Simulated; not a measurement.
CaH2O2 (Portlandite):

```
Ca O H
1.0
     3.58900    0.00000    0.00000
    -1.79450    3.10817    0.00000
     0.00000    0.00000    4.91100
Ca O H
1 2 2
Direct
  0.00000 0.00000 0.00000
  0.66667 0.33333 0.23410
  0.33333 0.66667 0.76590
  0.66667 0.33333 0.42850
  0.33333 0.66667 0.57150
```

Base run:

| Quantity | Value |
| --- | --- |
| Program | unnamed code |
| Functional | HSE06 |
| Potentials or basis | built-in PAW |
| Cutoff | 420 eV (not typed: the program's choice for these potentials) |
| k mesh | 6 × 6 × 4 |
| Occupations | fermi-dirac, width 0.05 eV |
| Spin | no spin polarisation |

Its results: band gap on the k mesh 5.99 eV, direct; pressure 0.5 GPa; largest force 0.289 eV/Å.

**Question.** The run is repeated on the same cell with these changes: functional from HSE06 to PBE0. What comes out?

**Answer.** Band gap on the k mesh 6.73 eV, direct; pressure 0.5 GPa; largest force 0.292 eV/Å.

Caveats: the PAW data sets come from PBE, with cores solved anew for the run's functional, which leaves a small shift of forces and pressure; the thresholds are loose for stress.

Wall-clock times with 5 atoms in the input: HSE06 band structure, 32 s; PBE0 band structure, 35 s. They ran on one NVIDIA H100 GPU, with 2 threads of AMD EPYC 7R13 (Zen 3). Each time covers all that its run computed. The hosts were shared, and the program was a development build.
